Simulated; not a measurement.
## NiPt: the effect of functional

The system is NiPt.

```
Pt Ni
1.0
     1.32597    0.76555    4.14330
    -1.32597    0.76555    4.14330
     0.00000   -1.53110    4.14330
Pt Ni
1 1
Cartesian
  0.0000 0.0000 6.2150
  0.0000 0.0000 0.0000
```

The cell comes from a database or a generator and needn't be the stable form of this composition.

The cell isn't the ideal one: volume scaled by 0.94.

Alike in all runs:

| Item | Value |
| --- | --- |
| Program | unnamed code |
| Task | single point |
| Potentials or basis | built-in PAW |
| k mesh | 11 × 11 × 11 |
| Occupations | fermi-dirac, width 0.05 eV |
| Spin | collinear spin, ferromagnetic start |
| Starting moments | [0.0, 1.0] μB |

```csv
functional,cutoff,pressure (GPa),moment (μB)
LDA,420 eV (not typed: the program's choice for these potentials),?,?
PBEsol,420 eV (not typed: the program's choice for these potentials),8.5,1.00
r2SCAN,500 eV (not typed: the program's choice for these potentials),15.4,1.09
```

Task: What does the run with functional LDA give?

Result: Pressure 1.6 GPa; moment 0.95 μB.

Caveats: the PAW data sets come from PBE, with cores solved anew for the run's functional, which leaves a small shift of forces and pressure; the magnetic or orbital state may not be the lowest (some runs).

Wall times with 2 atoms in the input: LDA single point, 12 s; PBEsol single point, 12 s; r2SCAN single point, 33 s. They ran on one thread of Intel Xeon at 2.3 GHz. Launch command: `dft run input.yaml --threads 1 --pin off --max-ram 3584MiB --backend cpu --events-out ev --progress --plain --runs-dir out`. Each time covers all that its run computed. The hosts were shared, and the program was a development build.
